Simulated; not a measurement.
How the vibrations of TaRu change with volume

Method: DFT PBEsol, scalar-relativistic, plane waves, PAW. Plane waves to 420 eV; Γ-centred k mesh 14×14×12; Fermi-Dirac smearing of 0.15 eV. No spin polarisation. Phonons by linear response, acoustic sum rule imposed.

Equilibrium structure at this level:
Space group P4/mmm (No. 123). a = 3.028 Å, b = 3.028 Å, c = 3.382 Å, α = 90.00°, β = 90.00°, γ = 90.00°
```json
{"atom": "Ta", "site": "1d", "symmetry": "4/mmm", "x": "0.5000", "y": "0.5000", "z": "0.5000"}
{"atom": "Ru", "site": "1a", "symmetry": "4/mmm", "x": "0.0000", "y": "0.0000", "z": "0.0000"}
```

In a metal, frequencies depend on the k mesh and the smearing, soft modes most. Spin–orbit coupling is left out, which can shift energies with elements as heavy as these.

Cells at 0.98 and 1.02 times the equilibrium volume were relaxed in shape and atoms as far as symmetry leaves them free; γ = −d ln ν / d ln V, modes matched by rank.

(1) Give the optical frequencies at Γ (cm⁻¹) at the three volumes and the mode Grüneisen parameters.

(2) What pressures hold the two strained cells, and what bulk modulus follows?

Results:

(1)
```tsv
0.98 V	V	1.02 V	γ	degeneracy
161	151	141	3.38	1
163	154	145	2.95	2
```

(2) 5.74 GPa at 0.98 V and -5.16 GPa at 1.02 V, so B = −dP/d ln V ≈ 273 GPa.

Wall times, where recorded: PBEsol cell relaxation (2 atoms), 49 s; PBEsol fixed-volume relaxation (2 runs, 2 atoms), 56 s each; PBEsol phonon run (3 runs), 35 s to 2.8 min each. They ran on one thread of various AMD EPYC and Intel Xeon processors. The times give a sense of scale, and aren't a controlled comparison. The hosts were shared, so the times are rough. The program was a development build.
